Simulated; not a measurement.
## BN with a B vacancy: gradients before and after relaxing the atoms

Start: a supercell of BN (space group P6_3/mmc) built from an entry of the Crystallography Open Database (COD) (the entry's cell lengths or inner coordinates differ somewhat from later room-temperature determinations), with all atoms left at the host's positions.

```yaml
crystal:
  lattice:
    - [7.49472, 0.00000, 0.00000]
    - [-3.74736, 6.49062, 0.00000]
    - [0.00000, 0.00000, 6.63570]
  atoms:
    - { symbol: B, position: [0.11111, 0.55556, 0.25000] }
    - { symbol: B, position: [0.11111, 0.88889, 0.25000] }
    - { symbol: B, position: [0.44444, 0.22222, 0.25000] }
    - { symbol: B, position: [0.44444, 0.55556, 0.25000] }
    - { symbol: B, position: [0.44444, 0.88889, 0.25000] }
    - { symbol: B, position: [0.77778, 0.22222, 0.25000] }
    - { symbol: B, position: [0.77778, 0.55556, 0.25000] }
    - { symbol: B, position: [0.77778, 0.88889, 0.25000] }
    - { symbol: B, position: [0.22222, 0.11111, 0.75000] }
    - { symbol: B, position: [0.22222, 0.44444, 0.75000] }
    - { symbol: B, position: [0.22222, 0.77778, 0.75000] }
    - { symbol: B, position: [0.55556, 0.11111, 0.75000] }
    - { symbol: B, position: [0.55556, 0.44444, 0.75000] }
    - { symbol: B, position: [0.55556, 0.77778, 0.75000] }
    - { symbol: B, position: [0.88889, 0.11111, 0.75000] }
    - { symbol: B, position: [0.88889, 0.44444, 0.75000] }
    - { symbol: B, position: [0.88889, 0.77778, 0.75000] }
    - { symbol: N, position: [0.11111, 0.22222, 0.75000] }
    - { symbol: N, position: [0.11111, 0.55556, 0.75000] }
    - { symbol: N, position: [0.11111, 0.88889, 0.75000] }
    - { symbol: N, position: [0.44444, 0.22222, 0.75000] }
    - { symbol: N, position: [0.44444, 0.55556, 0.75000] }
    - { symbol: N, position: [0.44444, 0.88889, 0.75000] }
    - { symbol: N, position: [0.77778, 0.22222, 0.75000] }
    - { symbol: N, position: [0.77778, 0.55556, 0.75000] }
    - { symbol: N, position: [0.77778, 0.88889, 0.75000] }
    - { symbol: N, position: [0.22222, 0.11111, 0.25000] }
    - { symbol: N, position: [0.22222, 0.44444, 0.25000] }
    - { symbol: N, position: [0.22222, 0.77778, 0.25000] }
    - { symbol: N, position: [0.55556, 0.11111, 0.25000] }
    - { symbol: N, position: [0.55556, 0.44444, 0.25000] }
    - { symbol: N, position: [0.55556, 0.77778, 0.25000] }
    - { symbol: N, position: [0.88889, 0.11111, 0.25000] }
    - { symbol: N, position: [0.88889, 0.44444, 0.25000] }
    - { symbol: N, position: [0.88889, 0.77778, 0.25000] }
```

Atoms are numbered from 1 in the order listed; like atoms form one site, named after its first atom.

Level of theory: DFT, PBE, plane waves and PAW, scalar-relativistic, collinear spin, 420 eV cutoff, Γ-centred 3×3×3 k-points, Fermi–Dirac smearing 0.01 eV, cell charge -1. Start moments as typed (μB): 0 0 0 0 0 0 0 0 0 0 0 0 0 0 0 0 0 0 0 0 0 0 0 0 0 0 0.5 0.5 0 0 0 0 0.5 0 0 by atom.

The largest force at the start is 2.1 eV/Å. Relaxing the ions at fixed cell moves them by 0.063 Å at most (atom 28, N) and 0.020 Å rms.

```
site  atom  moved (Å)         first shell before          first shell after  V_zz before (10²¹ V/m²)  η before
  B1     1      0.018              3 N at 1.44 Å         3 N at 1.40–1.46 Å                     2.58      0.11
  B7     7      0.000              3 N at 1.44 Å              3 N at 1.43 Å                     2.78      0.00
  B9     9      0.004              3 N at 1.44 Å              3 N at 1.44 Å                     2.82      0.03
 N18    18      0.000              3 B at 1.44 Å              3 B at 1.44 Å                    -0.80      0.00
 N19    19      0.000              3 B at 1.44 Å              3 B at 1.44 Å                    -0.55      0.22
 N23    23      0.000              3 B at 1.44 Å              3 B at 1.44 Å                    -0.53      0.00
 N25    25      0.000              3 B at 1.44 Å              3 B at 1.44 Å                    -0.49      0.00
 N27    27      0.063  2 B at 1.44 Å, angle 120°  2 B at 1.40 Å, angle 126°                     3.94      0.26
 N29    29      0.001              3 B at 1.44 Å         3 B at 1.44–1.46 Å                    -0.77      0.69
 N31    31      0.008              3 B at 1.44 Å         3 B at 1.43–1.44 Å                     0.49      0.83
```

**Question.** What are V_zz and η after the relaxation?

**Answer.** 

| site | atom | V_zz after | η after | change of V_zz |
| --- | --- | --- | --- | --- |
| B1 | 1 | 2.60 | 0.25 | +0.02 |
| B7 | 7 | 2.76 | 0.00 | -0.02 |
| B9 | 9 | 2.82 | 0.04 | 0.00 |
| N18 | 18 | -0.72 | 0.00 | +0.08 |
| N19 | 19 | -0.55 | 0.09 | 0.00 |
| N23 | 23 | -0.56 | 0.00 | -0.03 |
| N25 | 25 | -0.51 | 0.00 | -0.02 |
| N27 | 27 | 3.44 | 0.14 | -0.50 |
| N29 | 29 | -0.86 | 0.91 | -0.09 |
| N31 | 31 | -0.57 | 0.44 | – |

The largest change of V_zz along a kept axis is on N27, from 3.94 to 3.44. In per cent, |V_zz| changes by -1 to +1 on B, -13 to +12 on N (all sites that start above 0.5). Where |V_zz| stays above 0.1 and the axes keep their order, η moves most on N29, from 0.69 to 0.91. On N31 the largest principal value lies along another axis in the second run, so the two V_zz can't be compared directly. The table leaves out 3 of the 13 sites, with |V_zz| up to 2.80; their tensors move by 0.01 at most along any direction. The statements above cover all sites.

The defect repeats with the cell of 35 atoms, so it feels its images: sites between two images don't show the values beside a lone defect, and zeros or small values of η there can come from the images' arrangement. B and N carry a gradient in the pure host already, so the values there aren't the defect's effect alone. A uniform background compensates the cell's charge.
Before: With a gap of 0.7 eV on this mesh, small gradients can still move by 0.1 × 10²¹ V/m² or more as the k-mesh gets denser. The neighbours have not yet relaxed around the defect (largest force 2.1 eV/Å), so a real crystal will differ.
After: The relaxation keeps the symmetry of the vacancy's site, so distortions that break it, Jahn–Teller ones too, aren't explored. With a gap of 0.5 eV on this mesh, small gradients can still move by 0.1 × 10²¹ V/m² or more as the k-mesh gets denser.

Run times: of two timed runs behind this (inputs of 35 atoms), the shorter took 80 s of wall time and the longer 3 min, on one thread of Arm Neoverse V1. Launch command: `dft run input.yaml --threads 1 --pin off --max-ram 3072MiB --backend cpu --events-out ev --progress --plain --runs-dir out`. The machines were shared with other jobs. The program was a development build.
